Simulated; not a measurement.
The system is NiPt.

```
Pt Ni
1.0
     1.35360    0.78150    4.22965
    -1.35360    0.78150    4.22965
     0.00000   -1.56300    4.22965
Pt Ni
1 1
Direct
  0.50000 0.50000 0.50000
  0.00000 0.00000 0.00000
```

The cell comes from a database or a generator and needn't be the stable form of this composition.

- Program: an electronic-structure code
- Task: relaxation of cell and atoms
- Functional: PBEsol
- Potentials or basis: all-electron LAPW, scalar-relativistic
- Basis error allowed: 0.001 eV/atom
- k mesh: 11 × 11 × 11
- Occupations: fermi-dirac, width 0.05 eV
- Spin: collinear spin, ferromagnetic start
- Starting moments: [0.0, 1.0] μB

At the start: volume 13.42 Å³/atom.

Question: How do energy, volume and symmetry change on relaxing?

Answer: Over 6 steps the energy falls by 9.5 meV/atom and the volume is 13.01 Å³/atom (-3.1 %); space group R-3m (No. 166, to 0.05 Å); moment 1.02 μB per cell.

Step by step:
```csv
step,energy change (eV),largest force (eV/Å),volume (Å³)
1,0.0000,0.0000,26.85
2,-0.0144,0.0000,25.67
3,-0.0190,0.0000,26.06
4,-0.0191,0.0000,26.03
5,-0.0191,0.0000,26.03
6,-0.0191,0.0000,26.03
```

Final structure:
```cif
data_structure
_symmetry_space_group_name_H-M 'P 1'
_symmetry_Int_Tables_number 1
_cell_length_a 4.4627
_cell_length_b 4.4627
_cell_length_c 4.4627
_cell_angle_alpha 34.940
_cell_angle_beta 34.940
_cell_angle_gamma 34.940
_cell_volume 26.03
loop_
_atom_site_label
_atom_site_type_symbol
_atom_site_fract_x
_atom_site_fract_y
_atom_site_fract_z
_atom_site_occupancy
Pt1 Pt 0.50000 0.50000 0.50000 1
Ni1 Ni 0.00000 0.00000 0.00000 1
```

Time and hardware: the PBEsol cell relaxation behind this (2 atoms in its input) needed 9.9 min on 2 threads of Intel Xeon at 2.5 GHz (Skylake/Cascade Lake), with a peak memory of 1.1 GiB. The command was `dft run input.yaml --threads 2 --pin off --max-ram 6144MiB --backend cpu --events-out ev --progress --plain --runs-dir out`. The host was shared with other jobs. The program was a development build.
